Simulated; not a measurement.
A plane-wave DFT run (scalar-relativistic PAW potentials unless the input names others): input and command.

```yaml
crystal:
  lattice:
    - [-1.5607723491, -2.7033370076, 0.0]
    - [1.5607723491, -2.7033370076, 0.0]
    - [0.0, 0.0, 17.1925287648]
  atoms:
    - { symbol: Ta, position: [1.0, 1.0, 0.4511016948] }
    - { symbol: Ta, position: [0.3333333333, 0.3333333333, 0.7873432681] }
    - { symbol: Ta, position: [0.6666666667, 0.6666666667, 0.1148601215] }
    - { symbol: Cu, position: [0.6666666667, 0.6666666667, 0.6192224815] }
    - { symbol: Cu, position: [1.0, 1.0, 0.9554640548] }
    - { symbol: Cu, position: [0.3333333333, 0.3333333333, 0.2829809081] }
    - { symbol: "N", position: [1.0, 1.0, 0.0532284701] }
    - { symbol: "N", position: [0.3333333333, 0.3333333333, 0.3894700434] }
    - { symbol: "N", position: [0.6666666667, 0.6666666667, 0.7257116167] }
    - { symbol: "N", position: [1.0, 1.0, 0.8489749195] }
    - { symbol: "N", position: [0.3333333333, 0.3333333333, 0.1764917729] }
    - { symbol: "N", position: [0.6666666667, 0.6666666667, 0.5127333462] }
basis:
  ecutwfc: 420
kpoints:
  mp_grid: { grid: [12, 12, 2] }
hamiltonian:
  xc: pbesol
scf:
  occupations: { method: gaussian, width: 0.03 }
  eigensolver: { kind: davidson }
output:
  forces: true
  eigenvalues: true
  stress: true
```

```bash
dft run input.yaml --threads 2 --pin off --max-ram 5120MiB --backend cpu --events-out ev --progress --plain --runs-dir out
```

Abridged log:
```
Basis set: ecut = 420 eV, 2829 PW (Γ), exchange–correlation on 48×48×240 points (8 copies of the dense FFT grid, shifted against one another)
Bands: 76, of which v1, the nominal top of the filled ones, is band 63 counted from 1 (62 counted from 0)
Symmetry: 6 space group operations
k-points: 38 of 288 (time reversal used)
SCF iter   1: F=—  HF=-51463.854309 eV  |F-HF|=—  |Δ(HF+E_count)|=         —  Δρ=1.48e-2  dr2=2.75e-1  ethr=1.77e-3  ⟨swp⟩=6.8  Hψ=12138  notcnv=0
SCF iter   2: F=—  HF=-51463.801969 eV  |F-HF|=—  |Δ(HF+E_count)|=   5.23e-2  Δρ=5.59e-3  dr2=4.81e-2  ethr=2.18e-4  ⟨swp⟩=3.9  Hψ=6080  notcnv=0  defer=16
SCF iter   3: F=—  HF=-51463.796104 eV  |F-HF|=—  |Δ(HF+E_count)|=   5.86e-3  Δρ=1.92e-3  dr2=4.22e-3  ethr=3.35e-6  ⟨swp⟩=2.5  Hψ=12322  notcnv=0
automatic band count: iteration 3 solves 71 bands in place of 76: the levels show a gap, and the empty bands left out lie too high to hold charge; the band table lists the bands solved (type scf.n_extra_bands for more)
SCF iter   4: F=—  HF=-51463.795540 eV  |F-HF|=—  |Δ(HF+E_count)|=   5.64e-4  Δρ=6.35e-4  dr2=5.42e-4  ethr=3.35e-6  ⟨swp⟩=3.8  Hψ=5864  notcnv=0
SCF iter   5: F=—  HF=-51463.795454 eV  |F-HF|=—  |Δ(HF+E_count)|=   8.60e-5  Δρ=1.56e-4  dr2=5.39e-5  ethr=4.30e-7  ⟨swp⟩=3.3  Hψ=5870  notcnv=0
SCF iter   6: F=—  HF=-51463.795457 eV  |F-HF|=—  |Δ(HF+E_count)|=   3.07e-6  Δρ=5.18e-5  dr2=5.70e-6  ethr=4.28e-8  ⟨swp⟩=4.2  Hψ=6427  notcnv=0
SCF iter   7: F=—  HF=-51463.795458 eV  |F-HF|=—  |Δ(HF+E_count)|=   7.55e-7  Δρ=6.40e-5  dr2=3.67e-6  ethr=4.52e-9  ⟨swp⟩=4.2  Hψ=7171  notcnv=0  defer=1
SCF iter   8: F=—  HF=-51463.795457 eV  |F-HF|=—  |Δ(HF+E_count)|=   8.22e-7  Δρ=1.79e-5  dr2=3.37e-7  ethr=2.91e-9  ⟨swp⟩=4.2  Hψ=6442  notcnv=0  defer=3
SCF iter   9: F=-51463.795457 eV  HF=-51463.795457 eV  |F-HF|=1.17e-8  |Δ(HF+E_count)|=   3.13e-8  Δρ=4.97e-6  dr2=3.41e-8  ethr=2.67e-10  ⟨swp⟩=4.3  Hψ=6224  notcnv=0
SCF 1 converged in 9 iterations: F = -51463.795457 eV  dr2 = 3.41e-8
  Residual-converged pass: ⟨swp⟩=3.4  Hψ=6817  notcnv=0  max |occ|·‖R‖ = 6.7e-6 eV (tolerance 6.7e-6 eV) dr2=3.44e-8  dr2_onsite=1.11e-8  max |Δocc| = 2.3e-18
SCF converged after 9 iterations
Free energy (F): -51463.795457 eV
Harris-Foulkes:  -51463.795457 eV  (|F-HF|=1.17e-8)
Internal energy: -51463.795457 eV  (E = F + TS)
E sigma→0 (E₀):  -51463.795457 eV
Fermi energy:    13.505876 eV
--- Forces (eV/Å), atoms counted from 1 ---
  atom   1  Ta     0.00000000     0.00000000    -0.01789136
  atom   2  Ta     0.00000000     0.00000000    -0.04748691
  atom   3  Ta     0.00000000     0.00000000     0.19204567
  atom   4  Cu     0.00000000     0.00000000    -0.00107503
  atom   5  Cu     0.00000000     0.00000000    -2.99912057
  atom   6  Cu     0.00000000     0.00000000     0.00162070
  atom   7  N      0.00000000     0.00000000     2.99097955
  atom   8  N      0.00000000     0.00000000     0.01025644
  atom   9  N      0.00000000     0.00000000     0.00267570
  atom  10  N      0.00000000     0.00000000    -0.16895105
  atom  11  N      0.00000000     0.00000000     0.02782108
  atom  12  N      0.00000000     0.00000000     0.00912485
--- Stress (GPa, compression-positive) ---
        0.348818       0.000000       0.000000
        0.000000       0.348818       0.000000
        0.000000       0.000000       6.765750
  P = ⅓ Tr σ = 2.4878 GPa (24.878 kbar)
```

Apart from outputs and empty bands, the input differs from a reference run on usual settings in scf.eigensolver.kind: not typed → "davidson". The reference, at the same geometry (not necessarily relaxed), gave pressure 2.49 GPa, largest force 2.999 eV/Å, gap on the mesh 0.31 eV. This run converged in 9 SCF iterations (reference: 9) with an energy at zero smearing within 0.01 meV/atom of the reference's, pressure 2.49 GPa, largest force 2.999 eV/Å, gap on the mesh 0.31 eV.

The run took 39 s on 2 threads of Arm Neoverse V1, with other jobs on the host, peak memory 0.59 GiB.